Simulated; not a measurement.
# ZrO: energy and pressure over a range of volumes

Aim: scale the cell of ZrO up and down at fixed shape and fractional positions, and get the equilibrium volume and bulk modulus with LAPW, PAW and all-electron datasets made for the crystal.

Computed with an electronic-structure code (DFT PBE, scalar-relativistic, unless a step's input says otherwise).

## Step 1: The starting structure

The structure is cubic, space group Fm-3m (No. 225). Conventional cell: a = 4.620 Å, b = 4.620 Å, c = 4.620 Å, α = 90.00°, β = 90.00°, γ = 90.00°. Zr (site symmetry m-3m) has 6 O at 2.31 Å as nearest neighbours. O (site symmetry m-3m) has 6 Zr at 2.31 Å as nearest neighbours.

As a file:

```
CELL_PARAMETERS angstrom
0.00000 2.31000 2.31000
2.31000 0.00000 2.31000
2.31000 2.31000 0.00000
ATOMIC_POSITIONS crystal
Zr 0.00000 0.00000 0.00000
O 0.50000 0.50000 0.50000
```

The cell is a deposited one (Crystallography Open Database entry 9008779); the temperature and pressure of the measurement aren't taken into account, and nothing was relaxed.

Atoms are numbered in the order of the input: Zr1, O2.

## Step 2: Volume × 0.9405, LAPW

input.yaml

```yaml
crystal:
  lattice:
    - [0.0, 2.2632450535, 2.2632450535]
    - [2.2632450535, 0.0, 2.2632450535]
    - [2.2632450535, 2.2632450535, 0.0]
  atoms:
    - { symbol: Zr, position: [0.0, 0.0, 0.0] }
    - { symbol: O, position: [0.5, 0.5, 0.5] }
kpoints:
  mp_grid: { grid: [10, 10, 10] }
scf:
  occupations: { method: fermi_dirac, width: 0.02 }
hamiltonian:
  xc: pbe
  pseudopotentials: { kind: all_electron, lapw: { basis_error: 0.0005 } }
output:
  forces: true
  stress: true
  eigenvalues: true
```

The program printed (excerpt; [...] marks lines left out):

```text
LAPW: plane waves up to 9.175 Å⁻¹, error target 5.0e-4 eV per atom; small_component_spin mean_spin; O in spheres of 1.063 Å, 8 of its electrons in bands, Dirac shells []; Zr in spheres of 1.200 Å, 30 of its electrons in bands, Dirac shells []
[...]
Pseudopotentials: kind: all_electron
Pseudopotential: Zr, LAPW, valence charge 30, Koelling and Harmon's equation, gaussian nucleus
Pseudopotential: O, LAPW, valence charge 8, Koelling and Harmon's equation, gaussian nucleus
Functional definition: PBE
[...]
Crystal: 2 atoms, lattice volume = 23.186 Å³
Basis set: ecut = 320.73862778427497 eV, 307 PW (Γ), exchange–correlation at level 2
Bands: 23, of which v1, the nominal top of the filled ones, is band 19 counted from 1 (18 counted from 0)
Symmetry: 48 space group operations
Space group: Fm-3m (ITA 225), of the structure as read, at distance tolerance 2.9e-5 Å
k-points: 47 of 1000
[...]
SCF iter   1: F=—  HF=-99978.638019 eV  |F-HF|=—  |Δ(HF+E_count)|=         —  Δρ=7.82e-2  dr2=1.67e0  ethr=4.39e-3  ⟨swp⟩=2.0  Hψ=7245  notcnv=0
[...]
the basis was enlarged: its passes take 254.6 KiB over the memory plan, 1 of 1 planned eigensolver slots
[...]
SCF iter   8: F=-99977.516648 eV  HF=-99977.516648 eV  |F-HF|=6.42e-9  |Δ(HF+E_count)|=   5.78e-6  Δρ=4.78e-6  dr2=6.29e-9  ethr=6.62e-9  ⟨swp⟩=2.0  Hψ=3162  notcnv=0
[...]
SCF converged after 8 iterations
Free energy (F): -99977.516648 eV
[...]
E sigma→0 (E₀):  -99977.516368 eV
Entropy (-TS):   -0.000561 eV (-0.280 meV/atom)
Fermi energy:    21.038479 eV
[...]
--- Forces (eV/Å), atoms counted from 1 ---
  atom   1  Zr     0.00000000     0.00000000    -0.00000000
  atom   2  O      0.00000000    -0.00000000    -0.00000000
[...]
--- Stress (GPa, compression-positive) ---
        9.572464      -0.000000       0.000000
       -0.000000       9.572464      -0.000000
        0.000000      -0.000000       9.572464
  P = ⅓ Tr σ = 9.5725 GPa (95.725 kbar)
--- Band table (eV; the first three rows and the last of 47) ---
  k-point 0: bands = ["-488.0752", "-378.8270", "-291.7077", "-291.7077", "-291.7077", "-148.8749", "-148.8749", "-148.8505", "-148.8505", "-148.8505", "-29.1146", "-6.7080", "-6.7080", "-6.7080", "-1.0302", "14.8473", "14.8473", "14.8473", "19.9156", "19.9156", "19.9156", "20.5706", "22.0875"]
[...]
```

Wall time 10 s (1 thread, shared host).

In short: pressure 9.57 GPa; no gap.

## Step 3: Volume × 0.9405, PAW

input.yaml, as its differences from that of step 2:

```diff
@@ -14,3 +14,3 @@
   xc: pbe
-  pseudopotentials: { kind: all_electron, lapw: { basis_error: 0.0005 } }
+  pseudopotentials: { kind: paw }
 output:
@@ -19 +19,2 @@
   eigenvalues: true
+  efg: { contact_densities: true }
```

The program printed (excerpt; [...] marks lines left out):

```text
Zr: output.efg is read without spin–orbit coupling, which moves field gradients at and beside such atoms by some per cent and up to a factor of two; PAW files take it under magnetization.noncollinear and magnetization.spin_orbit
[...]
Pseudopotentials: kind: paw
Pseudopotential: Zr, paw, valence charge 12, recommended cutoff 420 eV (normal)
Pseudopotential: O, paw, valence charge 6, recommended cutoff 420 eV (normal)
[... 1 set-up line as earlier in the session ...]
[...]
Crystal: 2 atoms, lattice volume = 23.186 Å³
Basis set: ecut = 420 eV, 459 PW (Γ), exchange–correlation on 48×48×48 points (8 copies of the dense FFT grid, shifted against one another)
Bands: 13, of which v1, the nominal top of the filled ones, is band 9 counted from 1 (8 counted from 0)
[... 2 set-up lines as earlier in the session ...]
k-points: 47 of 1000
[...]
--- Forces (eV/Å), atoms counted from 1 ---
  atom   1  Zr    -0.00000000     0.00000000    -0.00000000
  atom   2  O      0.00000000    -0.00000000    -0.00000000
[...]
--- Stress (GPa, compression-positive) ---
        9.569963      -0.000000      -0.000000
        0.000000       9.569963       0.000000
       -0.000000      -0.000000       9.569963
  P = ⅓ Tr σ = 9.5700 GPa (95.700 kbar)
--- PAW observables at the nuclei: V_zz in 10²¹ V/m², potentials from the cell's mean, atoms counted from 1 ---
  atom   1  Zr V_zz =    -0.000000   η = 0.0000   by run symmetry: forbidden
            electrostatic potential = -5932.319436 V   contact ρ = 490501.506783 e/Å³
  atom   2  O  V_zz =    -0.000000   η = 0.0000   by run symmetry: forbidden
            electrostatic potential = -631.560504 V   contact ρ = 2155.988397 e/Å³
--- Band table (eV; the first three rows and the last of 47) ---
  k-point 0: bands = ["-30.9118", "-8.5052", "-8.5052", "-8.5052", "-2.8300", "13.0493", "13.0493", "13.0493", "18.1200", "18.1200", "18.1200", "18.7723", "20.2935"]
[...]
```

Wall time 2.5 s (1 thread, shared host).

Result: pressure 9.57 GPa; no gap.

## Step 4: Volume × 0.9405, crystal datasets

input.yaml, as its differences from that of step 3:

```diff
@@ -14,3 +14,3 @@
   xc: pbe
-  pseudopotentials: { kind: paw }
+  pseudopotentials: { kind: all_electron, datasets: crystal }
 output:
```

The program printed (excerpt; [...] marks lines left out):

```text
[...]
band count auto-derived: 15 (N_el = 18.0; filled up to band 9; 13 by the electrons, moments and atoms)
Zr: output.efg is read without spin–orbit coupling, which moves field gradients at and beside such atoms by some per cent and up to a factor of two; PAW files take it under magnetization.noncollinear and magnetization.spin_orbit
[...]
[... 1 set-up line as earlier in the session ...]
Pseudopotential: Zr, paw, valence charge 12, recommended cutoff 340 eV (normal), Koelling and Harmon's equation, gaussian nucleus
Pseudopotential: O, paw, valence charge 6, recommended cutoff 340 eV (normal), Koelling and Harmon's equation, gaussian nucleus
[... 1 set-up line as earlier in the session ...]
[...]
Crystal: 2 atoms, lattice volume = 23.186 Å³
Basis set: ecut = 340 eV, 331 PW (Γ), exchange–correlation on 40×40×40 points (8 copies of the dense FFT grid, shifted against one another)
[...]
--- Forces (eV/Å), atoms counted from 1 ---
  atom   1  Zr    -0.00000000     0.00000000    -0.00000000
  atom   2  O      0.00000000     0.00000000     0.00000000
[...]
--- Stress (GPa, compression-positive) ---
        9.573029      -0.000000       0.000000
        0.000000       9.573029      -0.000000
       -0.000000       0.000000       9.573029
  P = ⅓ Tr σ = 9.5730 GPa (95.730 kbar)
--- PAW observables at the nuclei: V_zz in 10²¹ V/m², potentials from the cell's mean, atoms counted from 1 ---
  atom   1  Zr V_zz =    +0.000000   η = 0.0000   by run symmetry: forbidden
            electrostatic potential = -5932.281260 V   contact ρ = 490568.373190 e/Å³
  atom   2  O  V_zz =    +0.000000   η = 0.0000   by run symmetry: forbidden
            electrostatic potential = -631.603262 V   contact ρ = 2156.517759 e/Å³
--- Band table (eV; the first three rows and the last of 47) ---
  k-point 0: bands = ["-29.1145", "-6.7079", "-6.7079", "-6.7079", "-1.0301", "14.8473", "14.8473", "14.8473", "19.9156", "19.9156", "19.9156", "20.5706", "22.0874"]
[...]
```

Run time: 5.3 s. Hardware: 1 thread, shared host.

Read from it: pressure 9.57 GPa; no gap.

## Step 5: Volume × 0.98, LAPW

input.yaml

```yaml
crystal:
  lattice:
    - [0.0, 2.2944961772, 2.2944961772]
    - [2.2944961772, 0.0, 2.2944961772]
    - [2.2944961772, 2.2944961772, 0.0]
  atoms:
    - { symbol: Zr, position: [0.0, 0.0, 0.0] }
    - { symbol: O, position: [0.5, 0.5, 0.5] }
kpoints:
  mp_grid: { grid: [10, 10, 10] }
scf:
  occupations: { method: fermi_dirac, width: 0.02 }
hamiltonian:
  xc: pbe
  pseudopotentials: { kind: all_electron, lapw: { basis_error: 0.0005 } }
output:
  forces: true
  stress: true
  eigenvalues: true
```

The program printed (excerpt; [...] marks lines left out):

```text
LAPW: plane waves up to 9.053 Å⁻¹, error target 5.0e-4 eV per atom; small_component_spin mean_spin; O in spheres of 1.077 Å, 8 of its electrons in bands, Dirac shells []; Zr in spheres of 1.217 Å, 30 of its electrons in bands, Dirac shells []
[...]
[... 4 set-up lines as earlier in the session ...]
[...]
Crystal: 2 atoms, lattice volume = 24.160 Å³
Basis set: ecut = 312.2463871787259 eV, 307 PW (Γ), exchange–correlation at level 2
Bands: 23, of which v1, the nominal top of the filled ones, is band 19 counted from 1 (18 counted from 0)
[... 2 set-up lines as earlier in the session ...]
k-points: 47 of 1000
[...]
the basis was enlarged: its passes take 256.5 KiB over the memory plan, 1 of 1 planned eigensolver slots
[...]
SCF iter   7: F=-99977.548579 eV  HF=-99977.548579 eV  |F-HF|=1.60e-8  |Δ(HF+E_count)|=   1.57e-7  Δρ=5.64e-6  dr2=2.92e-9  ethr=4.72e-9  ⟨swp⟩=2.0  Hψ=3211  notcnv=0
[...]
SCF converged after 7 iterations
Free energy (F): -99977.548579 eV
[...]
E sigma→0 (E₀):  -99977.548173 eV
Entropy (-TS):   -0.000812 eV (-0.406 meV/atom)
Fermi energy:    20.069093 eV
[...]
--- Forces (eV/Å), atoms counted from 1 ---
  atom   1  Zr     0.00000000    -0.00000000     0.00000000
  atom   2  O      0.00000000    -0.00000000     0.00000000
[...]
--- Stress (GPa, compression-positive) ---
        1.094756      -0.000000       0.000000
       -0.000000       1.094756       0.000000
        0.000000       0.000000       1.094756
  P = ⅓ Tr σ = 1.0948 GPa (10.948 kbar)
--- Band table (eV; the first three rows and the last of 47) ---
[... band rows left out ...]
[...]
```

Wall time 9.1 s (1 thread, shared host).

This run gives: pressure 1.09 GPa; no gap.

## Step 6: Volume × 0.98, PAW

input.yaml, as its differences from that of step 5:

```diff
@@ -14,3 +14,3 @@
   xc: pbe
-  pseudopotentials: { kind: all_electron, lapw: { basis_error: 0.0005 } }
+  pseudopotentials: { kind: paw }
 output:
@@ -19 +19,2 @@
   eigenvalues: true
+  efg: { contact_densities: true }
```

The program printed (excerpt; [...] marks lines left out):

```text
Zr: output.efg is read without spin–orbit coupling, which moves field gradients at and beside such atoms by some per cent and up to a factor of two; PAW files take it under magnetization.noncollinear and magnetization.spin_orbit
[...]
[... 4 set-up lines as earlier in the session ...]
[...]
Crystal: 2 atoms, lattice volume = 24.160 Å³
Basis set: ecut = 420 eV, 459 PW (Γ), exchange–correlation on 48×48×48 points (8 copies of the dense FFT grid, shifted against one another)
Bands: 13, of which v1, the nominal top of the filled ones, is band 9 counted from 1 (8 counted from 0)
[... 2 set-up lines as earlier in the session ...]
k-points: 47 of 1000
[...]
--- Forces (eV/Å), atoms counted from 1 ---
  atom   1  Zr    -0.00000000     0.00000000    -0.00000000
  atom   2  O      0.00000000     0.00000000     0.00000000
[...]
--- Stress (GPa, compression-positive) ---
        1.079238      -0.000000      -0.000000
       -0.000000       1.079238      -0.000000
        0.000000       0.000000       1.079238
  P = ⅓ Tr σ = 1.0792 GPa (10.792 kbar)
--- PAW observables at the nuclei: V_zz in 10²¹ V/m², potentials from the cell's mean, atoms counted from 1 ---
  atom   1  Zr V_zz =    -0.000000   η = 0.0000   by run symmetry: forbidden
            electrostatic potential = -5931.220274 V   contact ρ = 490503.068965 e/Å³
  atom   2  O  V_zz =    +0.000000   η = 0.0000   by run symmetry: forbidden
            electrostatic potential = -630.760091 V   contact ρ = 2156.500247 e/Å³
--- Band table (eV; the first three rows and the last of 47) ---
  k-point 0: bands = ["-31.8088", "-9.4477", "-9.4477", "-9.4477", "-3.4104", "12.3905", "12.3905", "12.3905", "17.3456", "17.3456", "17.3456", "17.6863", "19.4085"]
[...]
```

Run time: 2.7 s. Hardware: 1 thread, shared host.

In short: pressure 1.08 GPa; no gap.

[end of part 1 of 2]
